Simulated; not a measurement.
The following input was run with an electronic-structure code.

```yaml
crystal:
  lattice:
    - [-4.13955, 4.204785, 4.206945]
    - [4.13956, -4.20891, 4.211089]
    - [4.139518, 4.208878, -4.211081]
  atoms:
    - { symbol: Ti, position: [0.7405908641, 0.7622885549, 0.5025242559] }
    - { symbol: Ti, position: [0.2589035117, 0.2539156127, 0.5131356884] }
    - { symbol: Ti, position: [0.2589173789, 0.7450188791, 0.0042283712] }
    - { symbol: Ti, position: [0.740601142, 0.2373296245, 0.9775522653] }
    - { symbol: Ti, position: [0.7588443861, 0.5188080122, 0.7599505043] }
    - { symbol: Ti, position: [0.2408440495, 0.9858259312, 0.7443467024] }
    - { symbol: Ti, position: [0.2408549168, 0.4957441384, 0.2542699241] }
    - { symbol: Ti, position: [0.7588229705, 0.9981338872, 0.2392805771] }
    - { symbol: Ti, position: [0.5085592622, 0.2569355519, 0.2508764519] }
    - { symbol: Ti, position: [0.9953234346, 0.7426811112, 0.2518818525] }
    - { symbol: Ti, position: [0.9965181966, 0.25231264, 0.7434475716] }
    - { symbol: Al, position: [0.4936025634, 0.7360164541, 0.7568362317] }
    - { symbol: Ti, position: [0.500398314, 0.4937073037, 0.0059520525] }
    - { symbol: Al, position: [0.0115949291, 0.006544459, 0.0042587575] }
    - { symbol: Al, position: [0.9914314226, 0.4961553897, 0.4945313571] }
    - { symbol: Al, position: [0.4980206692, 0.0052908383, 0.4920083538] }
    - { symbol: C, position: [0.4992651042, 0.5074268492, 0.5057808465] }
    - { symbol: C, position: [0.9992452173, 0.9987406249, 0.499547161] }
    - { symbol: C, position: [0.9992553183, 0.4989510098, 0.9997542703] }
    - { symbol: C, position: [0.4992812411, 0.9927618998, 0.9910849176] }
basis:
  ecutwfc: 420
kpoints:
  mp_grid: { grid: [6, 6, 6] }
hamiltonian:
  xc: pbe
scf:
  occupations: { method: gaussian, width: 0.1 }
  n_extra_bands: 10
output:
  forces: true
  stress: true
  eigenvalues: true
  populations: true
  dos:
    method: { smearing: { sigma: 0.1, scheme: gaussian } }
    projected: true
    de: 0.02
```

Run as
```bash
dft run input.yaml --threads 4 --pin off --max-ram 9216MiB --backend cpu --events-out ev --progress --plain --runs-dir out
```

All numbers below come from DFT PBE, scalar-relativistic, plane waves, PAW.

Abridged output:

```
scf.n_extra_bands = 10 over 86 filled bands (N_el = 172.0): the run solves 96 bands
Pseudopotentials: kind: paw
Pseudopotential: Ti, paw, valence charge 12, recommended cutoff 420 eV (normal)
Pseudopotential: Al, paw, valence charge 3, recommended cutoff 420 eV (normal)
Pseudopotential: C, paw, valence charge 4, recommended cutoff 420 eV (normal)
Functional definition: PBE
Crystal: 20 atoms, lattice volume = 293.189 Å³
Basis set: ecut = 420 eV, 5693 PW (Γ), exchange–correlation on 100×100×100 points (8 copies of the dense FFT grid, shifted against one another)
Bands: 96, of which v1, the nominal top of the filled ones, is band 86 counted from 1 (85 counted from 0)
Symmetry: 1 space group operations
Space group: P1 (ITA 1), of the structure as read, at distance tolerance 6.6e-5 Å
k-points: 112 of 216 (time reversal used)
Initial density: superposition of atomic densities (neutral atoms: chi_scale 0, normalization atom), corrected by the library's trained network
Initial wavefunctions: pseudopotential atomic-orbital guess
Functional: x = pbe(κ = 0.804, μ = 0.21951497), c = pbe(β = 0.06672455)
SCF iter   1: F=—  HF=-33159.377369 eV  |F-HF|=—  |Δ(HF+E_count)|=         —  Δρ=1.34e-2  dr2=1.47e0  ethr=1.77e-3  ⟨swp⟩=6.1  Hψ=43516  notcnv=0
SCF iter   2: F=—  HF=-33159.304215 eV  |F-HF|=—  |Δ(HF+E_count)|=   7.32e-2  Δρ=3.77e-3  dr2=1.15e-1  ethr=8.56e-4  ⟨swp⟩=1.5  Hψ=12987  notcnv=0  defer=36
SCF iter   3: F=—  HF=-33159.296036 eV  |F-HF|=—  |Δ(HF+E_count)|=   8.18e-3  Δρ=1.35e-3  dr2=8.34e-3  ethr=6.72e-5  ⟨swp⟩=2.0  Hψ=11603  notcnv=0  defer=36
SCF iter   4: F=—  HF=-33159.295062 eV  |F-HF|=—  |Δ(HF+E_count)|=   9.74e-4  Δρ=7.31e-4  dr2=2.03e-3  ethr=4.85e-6  ⟨swp⟩=2.0  Hψ=14840  notcnv=0  defer=36
SCF iter   5: F=—  HF=-33159.294657 eV  |F-HF|=—  |Δ(HF+E_count)|=   4.05e-4  Δρ=2.16e-4  dr2=1.88e-4  ethr=1.18e-6  ⟨swp⟩=2.0  Hψ=14714  notcnv=0  defer=36
SCF iter   6: F=—  HF=-33159.294616 eV  |F-HF|=—  |Δ(HF+E_count)|=   4.12e-5  Δρ=6.15e-5  dr2=1.54e-5  ethr=1.09e-7  ⟨swp⟩=2.0  Hψ=14851  notcnv=0  defer=36
SCF iter   7: F=—  HF=-33159.294455 eV  |F-HF|=—  |Δ(HF+E_count)|=   1.60e-4  Δρ=2.60e-5  dr2=2.33e-6  ethr=8.96e-9  ⟨swp⟩=2.0  Hψ=14941  notcnv=0  defer=11
SCF iter   8: F=—  HF=-33159.294455 eV  |F-HF|=—  |Δ(HF+E_count)|=   4.12e-7  Δρ=7.44e-6  dr2=2.88e-7  ethr=1.36e-9  ⟨swp⟩=2.0  Hψ=14836  notcnv=0  defer=11
SCF iter   9: F=-33159.294455 eV  HF=-33159.294455 eV  |F-HF|=1.98e-8  |Δ(HF+E_count)|=   2.85e-8  Δρ=2.36e-6  dr2=2.62e-8  ethr=5.81e-11  ⟨swp⟩=10.0  Hψ=38619  notcnv=0
SCF 1 converged in 9 iterations: F = -33159.294455 eV  dr2 = 2.62e-8
SCF converged after 9 iterations
Free energy (F): -33159.294455 eV
Harris-Foulkes:  -33159.294455 eV  (|F-HF|=1.98e-8)
Internal energy: -33159.200498 eV  (E = F + TS)
E sigma→0 (E₀):  -33159.247476 eV
Entropy (-TS):   -0.093956 eV (-4.698 meV/atom)
Fermi energy:    12.008446 eV
--- Per-component energies (eV) ---
  E_band       = -1920.292555
  E_kinetic    = 3722.068027
  E_local      = -12455.065822  (includes V_loc(G=0)·N_el)
  E_nonlocal   = 235.628350
  E_hartree    = 5244.305152
  E_xc         = -1528.028862
  E_vxc        = -1827.359721  (∫ρ·V_xc dr)
  E_paw        = -14833.016695  (= ΣΔE_a)
  E_vpaw       = -2084.183808  (= ΣTr[D̂ρ^β])
  E_aug_tail   = 0.001522  (compensation charges beyond the density's cutoff)
  E_ewald      = -13545.092171
  E_smearing   = -0.093956  (= −TS)
--- Forces (eV/Å), atoms counted from 1 ---
  atom   1  Ti    -0.03766602     0.01477390    -0.01868074
  atom   2  Ti     0.03170777    -0.01937645    -0.02852098
  atom   3  Ti    -0.03114308    -0.01903090    -0.02890889
  atom   4  Ti     0.03759088     0.01531836    -0.01887186
  atom   5  Ti     0.01834391    -0.00086441    -0.02298680
  atom   6  Ti     0.02679134     0.00534069     0.03213026
  atom   7  Ti    -0.02682737     0.00465380     0.03177840
  atom   8  Ti    -0.01899605    -0.00007492    -0.02223154
  atom   9  Ti    -0.00004414    -0.00222947    -0.01096049
  atom  10  Ti     0.00059525    -0.01306382     0.03603440
  atom  11  Ti     0.00041566     0.00261276    -0.00925342
  atom  12  Al     0.00022691     0.00987865     0.00645201
  atom  13  Ti    -0.00024640    -0.00156745     0.00618997
  atom  14  Al     0.00126890     0.01451323     0.01356926
  atom  15  Al    -0.00027579    -0.00679194    -0.02817517
  atom  16  Al    -0.00079289    -0.01134521     0.00425481
  atom  17  C     -0.00776226    -0.00674955     0.03097891
  atom  18  C      0.00639138     0.01011925    -0.00146465
  atom  19  C     -0.00696963     0.01068796    -0.00099254
  atom  20  C      0.00739162    -0.00681531     0.02967151
--- Stress (GPa, compression-positive) ---
       -0.039211       0.000640      -0.000298
        0.000640       0.045556       0.018290
       -0.000298       0.018290       0.033195
  P = ⅓ Tr σ = 0.0132 GPa (0.132 kbar)
--- Band table (eV; the first three rows and the last of 112) ---
  k-point 0: bands = ["-44.7186", "-44.6770", "-44.6701", "-44.6551", "-44.6453", "-44.6437", "-44.6349", "-44.6194", "-44.6071", "-44.5652", "-44.5349", "-44.5049", "-21.1557", "-21.1518", "-21.1412", "-21.1218", "-21.1128", "-21.0923", "-21.0920", "-21.0492", "-21.0261", "-21.0252", "-21.0150", "-21.0134", "-21.0001", "-20.9772", "-20.9740", "-20.9732", "-20.9302", "-20.9254", "-20.9159", "-20.9011", "-20.8886", "-20.8884", "-20.8743", "-20.8529", "-20.8315", "-20.8161", "-20.8058", "-20.7858", "-20.7591", "-20.7376", "-20.7258", "-20.7120", "-20.6842", "-20.6577", "-20.6524", "-20.6200", "0.2389", "1.4769", "1.8581", "2.1711", "5.4170", "6.0408", "6.8312", "6.9904", "7.1541", "7.1809", "7 ...
  k-point 1: bands = ["-44.7168", "-44.6786", "-44.6709", "-44.6547", "-44.6485", "-44.6407", "-44.6352", "-44.6187", "-44.6077", "-44.5651", "-44.5344", "-44.5049", "-21.1536", "-21.1460", "-21.1335", "-21.1284", "-21.1115", "-21.1006", "-21.0879", "-21.0566", "-21.0440", "-21.0303", "-21.0237", "-21.0098", "-21.0059", "-20.9866", "-20.9719", "-20.9623", "-20.9443", "-20.9234", "-20.9088", "-20.8871", "-20.8841", "-20.8704", "-20.8584", "-20.8452", "-20.8324", "-20.8095", "-20.8036", "-20.7894", "-20.7626", "-20.7373", "-20.7287", "-20.7127", "-20.6890", "-20.6655", "-20.6555", "-20.6253", "0.3211", "1.4083", "1.8426", "2.0895", "5.4887", "6.0833", "6.6478", "6.8208", "7.1427", "7.2732", "7 ...
  k-point 2: bands = ["-44.7126", "-44.6818", "-44.6730", "-44.6545", "-44.6507", "-44.6386", "-44.6357", "-44.6163", "-44.6097", "-44.5650", "-44.5335", "-44.5048", "-21.1685", "-21.1462", "-21.1321", "-21.1170", "-21.1030", "-21.0916", "-21.0784", "-21.0665", "-21.0572", "-21.0530", "-21.0368", "-21.0200", "-21.0124", "-20.9978", "-20.9737", "-20.9513", "-20.9443", "-20.9115", "-20.8989", "-20.8772", "-20.8689", "-20.8525", "-20.8473", "-20.8354", "-20.8224", "-20.8037", "-20.7966", "-20.7939", "-20.7677", "-20.7440", "-20.7264", "-20.7155", "-20.6950", "-20.6828", "-20.6603", "-20.6362", "0.5495", "1.2003", "1.8173", "1.9331", "5.6597", "6.0903", "6.4732", "6.7598", "7.2522", "7.5244", "7 ...
  k-point 111: bands = ["-44.7059", "-44.6849", "-44.6725", "-44.6543", "-44.6536", "-44.6420", "-44.6344", "-44.6227", "-44.6046", "-44.5657", "-44.5320", "-44.5035", "-21.2726", "-21.1426", "-21.1409", "-21.1276", "-21.0814", "-21.0724", "-21.0454", "-21.0285", "-21.0282", "-21.0138", "-21.0058", "-20.9952", "-20.9947", "-20.9860", "-20.9724", "-20.9618", "-20.9606", "-20.9424", "-20.9265", "-20.9047", "-20.8960", "-20.8826", "-20.8615", "-20.8256", "-20.8066", "-20.8001", "-20.7795", "-20.7748", "-20.7606", "-20.7345", "-20.7289", "-20.7102", "-20.6999", "-20.6894", "-20.6742", "-20.6582", "0.8086", "0.9793", "1.2858", "2.7286", "5.3256", "5.6631", "6.1640", "6.7592", "7.1170", "7.1285",  ...
--- Löwdin populations: 20 sites ---
  site symbol q [e]
     0     Ti     11.4085
     1     Ti     11.4025
     2     Ti     11.4025
     3     Ti     11.4085
     4     Ti     11.3933
     5     Ti     11.4012
     6     Ti     11.4012
     7     Ti     11.3933
     8     Ti     11.4110
     9     Ti     11.4192
    10     Ti     11.4134
    11     Al      2.8883
    12     Ti     11.5234
    13     Al      3.7621
    14     Al      3.7582
    15     Al      3.7756
    16      C      4.9153
    17      C      4.8947
    18      C      4.8947
    19      C      4.9153
  spilling = 0.007079 (of n_electrons = 172.000000)
```

The run converged.

Time: 2.5 min on 4 threads of Arm Neoverse V2 (shared host), peak memory 2.3 GiB.